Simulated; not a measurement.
# HgTe (Fm-3m): settings compared

One crystal, HgTe, is run at these levels: PBE, LDA; tasks: relaxation of the atoms, single point.

All numbers are computed with an electronic-structure code; they aren't measurements. Logs are shortened: lines on timing, memory, paths and dates and some standing lists are left out, and cuts for length are marked.

**1. The crystal as given**

The structure is cubic, space group Fm-3m (No. 225). Conventional cell: a = 6.360 Å, b = 6.360 Å, c = 6.360 Å, α = 90.00°, β = 90.00°, γ = 90.00°. Hg (site symmetry m-3m) has 6 Te at 3.18 Å as nearest neighbours. Te (site symmetry m-3m) is surrounded by 6 Hg at 3.18 Å.

Measurements of this composition are mostly on another form, of space group No. 216.

**2. Relaxation of the atoms, PBE (atoms moved at random, drawn with an rms of 0.1 Å)**

The input, input.yaml:

```yaml
crystal:
  lattice:
    - [4.49719913, 0.0, 0.0]
    - [2.248599565, 3.8946886925, 0.0]
    - [2.248599565, 1.2982295642, 3.6719477134]
  atoms:
    - { symbol: Hg, position: [0.974327, 0.03319, 0.99048] }
    - { symbol: Te, position: [0.48661, 0.501079, 0.509552] }
kpoints:
  mp_grid: { grid: [7, 7, 7] }
scf:
  occupations: { method: fermi_dirac, width: 0.05 }
hamiltonian:
  xc: pbe
  pseudopotentials: { kind: all_electron, lapw: { basis_error: 0.001 } }
output:
  forces: true
  stress: true
relax:
  f_tol: 0.005
  max_steps: 60
```

Potentials or basis: all-electron LAPW, scalar-relativistic.

Started as:

```sh
dft run input.yaml --threads 1 --pin off --max-ram 3072MiB --backend cpu --events-out ev --progress --plain --runs-dir out
```

The log of the run:

```text
Warning: RAYON_NUM_THREADS=1 ignored (pool sized by the plan → 1); use --threads N
The last accepted step is kept in <dir> (removed where the run ends without a failure and the disk answers)
LAPW: plane waves up to 7.589 Å⁻¹, error target 1.0e-3 eV per atom; small_component_spin mean_spin; Te in spheres of 1.467 Å, 24 of its electrons in bands, Dirac shells []; Hg in spheres of 1.522 Å, 34 of its electrons in bands, Dirac shells [] (how accurate: hamiltonian.pseudopotentials.lapw.basis_error, Limitations)
Engine: dft, aarch64-unknown-linux-gnu
Pseudopotentials: kind: all_electron
Pseudopotential: Hg, LAPW, valence charge 34, lapw/all_electron/scalar/gaussian/Hg, Koelling and Harmon's equation, gaussian nucleus
Pseudopotential: Te, LAPW, valence charge 24, lapw/all_electron/scalar/gaussian/Te, Koelling and Harmon's equation, gaussian nucleus
Functional definition: PBE
  parameter kappa = 0.804
  parameter beta = 0.06672455060314922
  exchange = pbe_x(kappa = kappa, mu = beta*pi^2/3)
  correlation = pbe_c(beta = beta)
Crystal: 2 atoms, lattice volume = 64.315 Å³
Basis set: ecut = 219.4244391370013 eV, 531 PW (Γ), exchange–correlation at level 2
Bands: 35, of which v1, the nominal top of the filled ones, is band 29 counted from 1 (28 counted from 0)
Symmetry: 1 space group operations
Space group: P1 (ITA 1), of the structure as read, at distance tolerance 4.0e-5 Å
k-points: 172 of 343 (time reversal used)
Non-local potential: Hg, projectors of the file, none
Non-local potential: Te, projectors of the file, none
Initial density: superposition of atomic densities (chi_scale 0.1, normalization cell, long waves kept (reshape's long-wave potential 0.00 eV rms))
Initial wavefunctions: plane waves of lowest kinetic energy (no species holds an atomic orbital)
Functional: x = pbe(κ = 0.804, μ = 0.2195149727645171), c = pbe(β = 0.06672455060314922)
iter 1 solved again at ethr=6.47e-4 eV; its pass at ethr=1.00e-1 eV (dr2=3.75e-1 eV) is discarded
SCF iter   1: F=—  HF=-718714.368912 eV  |F-HF|=—  |Δ(HF+E_count)|=         —  Δρ=1.59e-2  dr2=3.76e-1  ethr=6.47e-4  ⟨swp⟩=2.4  Hψ=37131  notcnv=0
preconditioner: auto → LDOS  [metal: Δε(μ)=0.099 eV  Ē_g=11.057 eV  σ=0.050 eV  W_gap=0.46  n_scr=14 (ndim 8)  ℏωp=19.6 eV  f_vac=0.160  D(μ)=1.44/eV (n_scr^D=14)  β→1.0]
iter 2 solved again at ethr=4.34e-5 eV; its pass at ethr=6.47e-4 eV (dr2=2.52e-2 eV) is discarded
SCF iter   2: F=—  HF=-718714.194804 eV  |F-HF|=—  |Δ(HF+E_count)|=   1.74e-1  Δρ=4.05e-3  dr2=2.51e-2  ethr=4.34e-5  ⟨swp⟩=2.0  Hψ=30696  notcnv=0
preconditioner: auto → Kerker (q_TF=auto, 2.682 Å⁻¹)  [metal: Δε(μ)=0.081 eV  Ē_g=11.507 eV  σ=0.050 eV  W_gap=0.36  n_scr=14 (ndim 8)  ℏωp=19.6 eV  f_vac=0.147  D(μ)=1.02/eV (n_scr^D=0)  β→0.5]
SCF iter   3: F=—  HF=-718714.200591 eV  |F-HF|=—  |Δ(HF+E_count)|=   5.79e-3  Δρ=3.49e-3  dr2=2.02e-2  ethr=4.33e-5  ⟨swp⟩=2.2  Hψ=17547  notcnv=0
SCF iter   4: F=—  HF=-718714.183027 eV  |F-HF|=—  |Δ(HF+E_count)|=   1.76e-2  Δρ=1.27e-3  dr2=2.55e-3  ethr=3.48e-5  ⟨swp⟩=2.0  Hψ=17533  notcnv=0
SCF iter   5: F=—  HF=-718714.183234 eV  |F-HF|=—  |Δ(HF+E_count)|=   2.07e-4  Δρ=5.03e-4  dr2=3.28e-4  ethr=4.40e-6  ⟨swp⟩=2.1  Hψ=17433  notcnv=0
SCF iter   6: F=—  HF=-718714.183264 eV  |F-HF|=—  |Δ(HF+E_count)|=   2.99e-5  Δρ=1.50e-4  dr2=1.74e-5  ethr=5.65e-7  ⟨swp⟩=2.0  Hψ=17421  notcnv=0
SCF iter   7: F=—  HF=-718714.183276 eV  |F-HF|=—  |Δ(HF+E_count)|=   1.27e-5  Δρ=5.41e-5  dr2=3.86e-6  ethr=2.99e-8  ⟨swp⟩=2.8  Hψ=17641  notcnv=0
SCF iter   8: F=—  HF=-718714.183276 eV  |F-HF|=—  |Δ(HF+E_count)|=   1.39e-7  Δρ=3.77e-5  dr2=1.76e-6  ethr=6.65e-9  ⟨swp⟩=2.1  Hψ=17440  notcnv=0
SCF iter   9: F=-718714.183278 eV  HF=-718714.183278 eV  |F-HF|=2.09e-7  |Δ(HF+E_count)|=   1.82e-6  Δρ=1.24e-5  dr2=2.17e-7  ethr=3.04e-9  ⟨swp⟩=3.0  Hψ=18155  notcnv=0
SCF 1 converged in 9 iterations: F = -718714.183278 eV  dr2 = 2.17e-7
relax step   1: F+E_penalty+E_count = -718714.18327836 eV  Δ(F+E_penalty+E_count) = +0.000e0 eV  max|allowed force component| = 6.266e-2 eV/Å  Δτ_max = 0.0000 Å  (9 SCF iters, dr2 threshold 6.25e-7 eV, accepted)
Initial density: handed on by an earlier stage of this run
Initial wavefunctions: those handed on with the density
iter 1 solved again at ethr=2.57e-7 eV; its pass at ethr=1.00e-1 eV (dr2=1.49e-4 eV) is discarded
SCF iter   1: F=—  HF=-718714.185234 eV  |F-HF|=—  |Δ(HF+E_count)|=         —  Δρ=3.80e-4  dr2=1.80e-4  ethr=2.57e-7  ⟨swp⟩=4.0  Hψ=33904  notcnv=0
preconditioner: auto → Kerker (q_TF=auto, 2.682 Å⁻¹)  [metal: Δε(μ)=0.095 eV  Ē_g=11.480 eV  σ=0.050 eV  W_gap=0.40  n_scr=14 (ndim 8)  ℏωp=19.6 eV  f_vac=0.144  D(μ)=0.95/eV (n_scr^D=0)]
SCF iter   2: F=—  HF=-718714.185210 eV  |F-HF|=—  |Δ(HF+E_count)|=   2.39e-5  Δρ=2.53e-4  dr2=8.27e-5  ethr=2.57e-7  ⟨swp⟩=2.0  Hψ=17421  notcnv=0
SCF iter   3: F=—  HF=-718714.185200 eV  |F-HF|=—  |Δ(HF+E_count)|=   1.04e-5  Δρ=9.49e-5  dr2=1.43e-5  ethr=1.43e-7  ⟨swp⟩=2.0  Hψ=17421  notcnv=0
iter 4 solved again at ethr=6.09e-10 eV; its pass at ethr=2.47e-8 eV (dr2=3.53e-7 eV) is discarded
SCF iter   4: F=—  HF=-718714.185198 eV  |F-HF|=—  |Δ(HF+E_count)|=   2.12e-6  Δρ=2.01e-5  dr2=3.54e-7  ethr=6.09e-10  ⟨swp⟩=2.0  Hψ=29682  notcnv=0
SCF iter   5: F=—  HF=-718714.185197 eV  |F-HF|=—  |Δ(HF+E_count)|=   1.59e-7  Δρ=1.16e-5  dr2=1.05e-7  ethr=6.09e-10  ⟨swp⟩=3.0  Hψ=18095  notcnv=0
SCF iter   6: F=-718714.185197 eV  HF=-718714.185197 eV  |F-HF|=3.98e-8  |Δ(HF+E_count)|=   1.01e-7  Δρ=7.43e-6  dr2=4.60e-8  ethr=1.81e-10  ⟨swp⟩=2.2  Hψ=17469  notcnv=0
SCF 2 converged in 6 iterations: F = -718714.185197 eV  dr2 = 4.60e-8
relax step   2: F+E_penalty+E_count = -718714.18519736 eV  Δ(F+E_penalty+E_count) = -1.919e-3 eV  max|allowed force component| = 4.963e-2 eV/Å  Δτ_max = 0.0134 Å  (6 SCF iters, dr2 threshold 2.45e-7 eV, accepted)
SCF iter   1: F=—  HF=-718714.188640 eV  |F-HF|=—  |Δ(HF+E_count)|=         —  Δρ=1.28e-3  dr2=2.04e-3  ethr=3.57e-5  ⟨swp⟩=4.0  Hψ=22710  notcnv=0
preconditioner: auto → Kerker (q_TF=auto, 2.682 Å⁻¹)  [metal: Δε(μ)=0.112 eV  Ē_g=11.475 eV  σ=0.050 eV  W_gap=0.46  n_scr=14 (ndim 8)  ℏωp=19.6 eV  f_vac=0.145  D(μ)=0.93/eV (n_scr^D=0)]
SCF iter   2: F=—  HF=-718714.188376 eV  |F-HF|=—  |Δ(HF+E_count)|=   2.64e-4  Δρ=8.52e-4  dr2=9.36e-4  ethr=3.52e-6  ⟨swp⟩=2.0  Hψ=17421  notcnv=0
SCF iter   3: F=—  HF=-718714.188259 eV  |F-HF|=—  |Δ(HF+E_count)|=   1.17e-4  Δρ=3.19e-4  dr2=1.61e-4  ethr=1.61e-6  ⟨swp⟩=2.0  Hψ=17421  notcnv=0
iter 4 solved again at ethr=4.40e-9 eV; its pass at ethr=2.78e-7 eV (dr2=2.55e-6 eV) is discarded
SCF iter   4: F=—  HF=-718714.188232 eV  |F-HF|=—  |Δ(HF+E_count)|=   2.74e-5  Δρ=6.18e-5  dr2=2.56e-6  ethr=4.40e-9  ⟨swp⟩=2.0  Hψ=29682  notcnv=0
SCF iter   5: F=—  HF=-718714.188232 eV  |F-HF|=—  |Δ(HF+E_count)|=   6.60e-7  Δρ=3.01e-5  dr2=7.65e-7  ethr=4.40e-9  ⟨swp⟩=3.0  Hψ=18046  notcnv=0
SCF iter   6: F=—  HF=-718714.188232 eV  |F-HF|=—  |Δ(HF+E_count)|=   8.22e-7  Δρ=2.19e-5  dr2=3.66e-7  ethr=1.32e-9  ⟨swp⟩=2.5  Hψ=17538  notcnv=0
SCF iter   7: F=-718714.188232 eV  HF=-718714.188232 eV  |F-HF|=1.51e-8  |Δ(HF+E_count)|=   3.67e-7  Δρ=4.68e-6  dr2=1.81e-8  ethr=6.31e-10  ⟨swp⟩=3.0  Hψ=18216  notcnv=0
SCF 3 converged in 7 iterations: F = -718714.188232 eV  dr2 = 1.81e-8
relax step   3: F+E_penalty+E_count = -718714.18823206 eV  Δ(F+E_penalty+E_count) = -3.035e-3 eV  max|allowed force component| = 3.556e-3 eV/Å  Δτ_max = 0.0456 Å  (7 SCF iters, dr2 threshold 1.54e-7 eV, accepted)
iter 1 solved again at ethr=3.01e-11 eV; its pass at ethr=1.00e-1 eV (dr2=1.74e-8 eV) is discarded
SCF iter   1: F=—  HF=-718714.188232 eV  |F-HF|=—  |Δ(HF+E_count)|=         —  Δρ=4.56e-6  dr2=1.74e-8  ethr=3.01e-11  ⟨swp⟩=2.0  Hψ=24645  notcnv=0
preconditioner: auto → Kerker (q_TF=auto, 2.682 Å⁻¹)  [metal: Δε(μ)=0.114 eV  Ē_g=11.475 eV  σ=0.050 eV  W_gap=0.47  n_scr=14 (ndim 8)  ℏωp=19.6 eV  f_vac=0.145  D(μ)=0.93/eV (n_scr^D=0)]
SCF iter   2: F=-718714.188232 eV  HF=-718714.188232 eV  |F-HF|=1.04e-8  |Δ(HF+E_count)|=   8.32e-8  Δρ=3.42e-6  dr2=1.07e-8  ethr=3.01e-11  ⟨swp⟩=2.1  Hψ=17430  notcnv=0
SCF 4 converged in 2 iterations: F = -718714.188232 eV  dr2 = 1.07e-8
relax step   4: F+E_penalty+E_count = -718714.18823206 eV  Δ(F+E_penalty+E_count) = -5.122e-9 eV  max|allowed force component| = 3.554e-3 eV/Å  Δτ_max = 0.0000 Å  (2 SCF iters, accepted)
SCF converged after 2 iterations
Free energy (F): -718714.188232 eV
Harris-Foulkes:  -718714.188232 eV  (|F-HF|=1.04e-8)
Internal energy: -718714.179820 eV  (E = F + TS)
E sigma→0 (E₀):  -718714.184026 eV
Entropy (-TS):   -0.008412 eV (-4.206 meV/atom)
Fermi energy:    11.248102 eV
--- Per-component energies (eV) ---
  E_band       = -2680.517722
  E_kinetic    = 805979.514007
  E_xc         = -14925.235220
  E_electrostatic = -1509768.458608  (all electrons and nuclei)
  E_smearing   = -0.008412  (= −TS)
  E_closure    = 0.000000  (closes the sum)
  E_atoms      = -718710.908198  (free atoms, spherical and without spin; not in F)
  Σ components = -718714.188232   (vs F -718714.188232, Δ=0.00e0)
  Basis errors (estimates in eV, not in F): energy 3.7e-4 per atom: plane waves 3.6e-4 (2.0e-4 summed), levels above the bands 2.1e-68, relativity 6.8e-8, radial functions 4.9e-6, core shells 5.4e-7; eigenvalues (radial functions only) 2.2e-6; not estimated: angular momenta, meshes, grids; target (lapw.basis_error) 1.0e-3; muffin-tin radii Te 1.467 Å, Hg 1.522 Å
--- Forces (eV/Å), atoms counted from 1 ---
  atom   1  Hg     0.00091658    -0.00355354     0.00246248
  atom   2  Te    -0.00091670     0.00355421    -0.00246290
  max |Σ_I F_I| component: 6.78e-7 eV/Å
--- Stress (GPa, compression-positive) ---
       -3.720213      -0.000141       0.000219
       -0.000141      -3.720649      -0.000167
        0.000219      -0.000167      -3.720424
  P = ⅓ Tr σ = -3.7204 GPa (-37.204 kbar)
--- Relaxed structure (4 steps of the walk, 4 accepted, 0 SCFs on fresh bases) ---
  F+E_penalty+E_count = -718714.18823206 eV   max|allowed force component| = 3.554e-3 eV/Å
  atoms:
    - { symbol: Hg, position: [0.9801228244218182, 0.01803424153913674, 0.9994849288233925] }
    - { symbol: Te, position: [0.4808141755781815, 0.5162347584608633, 0.5005470711766075] }
```

Run time: 4.4 min. Hardware: 1 thread of Arm Neoverse V1, shared host; peak memory 0.67 GiB.

Results:

* Free energy: -718714.1882 eV
* Energy gained by relaxing: 2.5 meV/atom
* Ionic steps: 4
* Pressure after relaxing: -3.7 GPa
* Largest force after relaxing: 0.004 eV/Å

Forces on the atoms (eV/Å):
```
Hg   0.001 -0.004  0.002
Te  -0.001  0.004 -0.002
```

Step by step:
```
step  energy change (eV)  largest force (eV/Å)
   1              0.0000                0.0804
   2             -0.0019                0.0626
   3             -0.0050                0.0044
   4             -0.0050                0.0044
```

Final structure:
```
CELL_PARAMETERS angstrom
4.49720 0.00000 0.00000
2.24860 3.89469 0.00000
2.24860 1.29823 3.67195
ATOMIC_POSITIONS crystal
Hg 0.98012 0.01803 0.99948
Te 0.48081 0.51623 0.50055
```

The run has no spin-orbit coupling, so splittings on Hg, Te are missing.

**3. Single point, PBE**

The input, input.yaml:

```yaml
crystal:
  lattice:
    - [0.0, 3.18, 3.18]
    - [3.18, 0.0, 3.18]
    - [3.18, 3.18, 0.0]
  atoms:
    - { symbol: Hg, position: [0.0, 0.0, 0.0] }
    - { symbol: Te, position: [0.5, 0.5, 0.5] }
kpoints:
  mp_grid: { grid: [7, 7, 7] }
scf:
  occupations: { method: gaussian, width: 0.05 }
hamiltonian:
  xc: pbe
  pseudopotentials: { kind: all_electron, lapw: { basis_error: 0.001 } }
output:
  forces: true
  stress: true
  eigenvalues: true
```

Potentials or basis: all-electron LAPW, scalar-relativistic.

Started as:

```sh
dft run input.yaml --threads 1 --pin off --max-ram 3072MiB --backend cpu --events-out ev --progress --plain --runs-dir out
```

The log of the run:

```text
Warning: RAYON_NUM_THREADS=1 ignored (pool sized by the plan → 1); use --threads N
LAPW: plane waves up to 7.010 Å⁻¹, error target 1.0e-3 eV per atom; small_component_spin mean_spin; Te in spheres of 1.553 Å, 24 of its electrons in bands, Dirac shells []; Hg in spheres of 1.627 Å, 34 of its electrons in bands, Dirac shells [] (how accurate: hamiltonian.pseudopotentials.lapw.basis_error, Limitations)
Engine: dft, aarch64-unknown-linux-gnu
Pseudopotentials: kind: all_electron
Pseudopotential: Hg, LAPW, valence charge 34, lapw/all_electron/scalar/gaussian/Hg, Koelling and Harmon's equation, gaussian nucleus
Pseudopotential: Te, LAPW, valence charge 24, lapw/all_electron/scalar/gaussian/Te, Koelling and Harmon's equation, gaussian nucleus
Functional definition: PBE
  parameter kappa = 0.804
  parameter beta = 0.06672455060314922
  exchange = pbe_x(kappa = kappa, mu = beta*pi^2/3)
  correlation = pbe_c(beta = beta)
Crystal: 2 atoms, lattice volume = 64.315 Å³
[... 32 lines left out ...]
  E_electrostatic = -1509768.419856  (all electrons and nuclei)
  E_smearing   = -0.000846  (= −TS)
  E_closure    = 0.000000  (closes the sum)
  E_atoms      = -718710.908198  (free atoms, spherical and without spin; not in F)
  Σ components = -718714.185293   (vs F -718714.185293, Δ=0.00e0)
  Basis errors (estimates in eV, not in F): energy 3.3e-4 per atom: plane waves 3.3e-4 (1.8e-4 summed), levels above the bands 0.0e0, relativity 2.4e-8, radial functions 8.8e-6, core shells 7.1e-8; eigenvalues (radial functions only) 6.9e-6; not estimated: angular momenta, meshes, grids; target (lapw.basis_error) 1.0e-3; muffin-tin radii Te 1.553 Å, Hg 1.627 Å
--- Forces (eV/Å), atoms counted from 1 ---
  atom   1  Hg    -0.00000000     0.00000000    -0.00000000
  atom   2  Te     0.00000000    -0.00000000    -0.00000000
  max |Σ_I F_I| component: 8.55e-31 eV/Å
--- Stress (GPa, compression-positive) ---
       -3.749525      -0.000000      -0.000000
       -0.000000      -3.749525      -0.000000
       -0.000000      -0.000000      -3.749525
  P = ⅓ Tr σ = -3.7495 GPa (-37.495 kbar)
--- Band table (eV; the first three rows and the last of 20) ---
  k-point 0: bands = ["-147.8624", "-103.1094", "-97.8977", "-97.8977", "-97.8977", "-81.0813", "-81.0813", "-81.0813", "-81.0810", "-81.0810", "-81.0810", "-81.0808", "-51.5559", "-51.5559", "-51.5559", "-25.2131", "-25.2131", "-25.2131", "-25.2119", "-25.2119", "-0.0285", "4.9447", "4.9447", "4.9934", "4.9934", "4.9934", "9.8506", "10.6768", "10.6768", "10.6768", "18.6849", "18.6849", "18.6849", "18.8476", "18.8476"]
  k-point 1: bands = ["-147.8624", "-103.1094", "-97.8977", "-97.8977", "-97.8977", "-81.0813", "-81.0813", "-81.0813", "-81.0810", "-81.0810", "-81.0810", "-81.0808", "-51.5560", "-51.5559", "-51.5559", "-25.2131", "-25.2130", "-25.2130", "-25.2118", "-25.2118", "0.1057", "4.8998", "4.8998", "4.9793", "5.0122", "5.0122", "8.5402", "10.7928", "10.7928", "11.9261", "17.0369", "17.6053", "17.6053", "18.8433", "19.3213"]
  k-point 2: bands = ["-147.8624", "-103.1094", "-97.8977", "-97.8977", "-97.8977", "-81.0813", "-81.0813", "-81.0813", "-81.0810", "-81.0810", "-81.0810", "-81.0808", "-51.5560", "-51.5560", "-51.5560", "-25.2130", "-25.2129", "-25.2129", "-25.2117", "-25.2117", "0.4509", "4.7965", "4.7965", "4.9147", "5.0621", "5.0621", "7.1514", "11.0767", "11.0767", "13.1189", "15.5059", "16.2906", "16.2906", "19.2405", "20.2512"]
  k-point 19: bands = ["-147.8624", "-103.1094", "-97.8977", "-97.8977", "-97.8977", "-81.0813", "-81.0813", "-81.0813", "-81.0810", "-81.0810", "-81.0810", "-81.0808", "-51.5560", "-51.5560", "-51.5560", "-25.2129", "-25.2126", "-25.2122", "-25.2119", "-25.2115", "0.8498", "4.8069", "4.9591", "5.0225", "5.1505", "5.3617", "7.2054", "8.4406", "9.2757", "12.4493", "15.9702", "17.6572", "18.2340", "20.2566", "21.2741"]
```

Wall time 7.7 s (1 thread of Arm Neoverse V1, shared host); peak memory 0.29 GiB.

What came out:

| Property | Result |
| --- | --- |
| Free energy | -718714.1853 eV |
| Pressure | -3.7 GPa |
| Band gap on the k mesh | none (metal or under the smearing width) |

**4. Single point, PBE**

input.yaml, as its differences from that of step 3:

```diff
@@ -11,3 +11,3 @@
 scf:
-  occupations: { method: gaussian, width: 0.05 }
+  occupations: { method: gaussian, width: 0.02 }
 hamiltonian:
```

Started as:

```sh
dft run input.yaml --threads 1 --pin off --max-ram 3072MiB --backend cpu --events-out ev --progress --plain --runs-dir out
```

Run time: 7.6 s. Hardware: 1 thread of Arm Neoverse V1, shared host; peak memory 0.3 GiB.

The run converged. Its results:

```
Free energy            : -718714.1848 eV
Pressure               : -3.8 GPa
Band gap on the k mesh : none (metal or under the smearing width)
```

Levels at points of the mesh, in eV from the Fermi level:
| k point | band 27 | band 28 | band 29 | band 30 | band 31 | band 32 |
| --- | --- | --- | --- | --- | --- | --- |
| (0.00, 0.00, 0.00) | -1.39 | -0.56 | -0.56 | -0.56 | 7.45 | 7.45 |

The run has no spin-orbit coupling, so splittings on Hg, Te are missing.

**5. Single point, LDA**

input.yaml, as its differences from that of step 4:

```diff
@@ -11,5 +11,5 @@
 scf:
-  occupations: { method: gaussian, width: 0.02 }
+  occupations: { method: gaussian, width: 0.1 }
 hamiltonian:
-  xc: pbe
+  xc: lda
   pseudopotentials: { kind: all_electron, lapw: { basis_error: 0.001 } }
```

Started as:

```sh
dft run input.yaml --threads 1 --pin off --max-ram 3072MiB --backend cpu --events-out ev --progress --plain --runs-dir out
```

Wall time 7.4 s (1 thread of Arm Neoverse V1, shared host); peak memory 0.29 GiB.

The run converged. Its results:

```yaml
Free_energy: -718270.5868 eV
Pressure: -7.8 GPa
Band_gap_on_the_k_mesh: none (metal or under the smearing width)
```

Levels at points of the mesh, in eV from the Fermi level:
| k point | band 27 | band 28 | band 29 | band 30 | band 31 | band 32 |
| --- | --- | --- | --- | --- | --- | --- |
| (0.00, 0.00, 0.00) | -1.58 | -0.58 | -0.58 | -0.58 | 7.32 | 7.32 |

**6. The reference run**

An earlier run on the cell as given: functional PBE; potentials or basis all-electron LAPW, scalar-relativistic; cutoff 187 eV (chosen from the basis error); basis error allowed 0.001 eV/atom; k mesh 7 × 7 × 7; occupations fermi-dirac, width 0.05 eV; no spin polarisation.

- Pressure: -3.7 GPa
- Band gap on the k mesh: none (metal or under the smearing width)
- Loewdin charges: Hg +0.79; Te -0.61 e

**7. The runs side by side**

| task | level | cell | cutoff (eV) | smearing | gap on the mesh (eV) | pressure (GPa) |
| --- | --- | --- | --- | --- | --- | --- |
| relaxation of the atoms | PBE | atoms relaxed from: atoms moved at random, drawn with an rms of 0.1 Å | - | fermi-dirac 0.05 eV | - | -3.7 |
| single point | PBE | as given | 187 | gaussian 0.05 eV | none | -3.7 |
| single point | PBE | as given | 187 | gaussian 0.02 eV | none | -3.8 |
| single point | LDA | as given | 187 | gaussian 0.1 eV | none | -7.8 |
| single point | PBE | as given | 187 | fermi-dirac 0.05 eV | none | -3.7 |

Alike in all rows: potentials or basis all-electron LAPW, scalar-relativistic; no spin polarisation; k mesh 7 × 7 × 7; basis error allowed 0.001 eV/atom.

Every run on the cell as given and a fine mesh finds a metal. The pressure there spans -7.8 GPa (LDA) to -3.7 GPa (PBE); a positive pressure means that this level wants a larger cell, a negative one a smaller.

Compare energies only between runs with the same functional and basis.
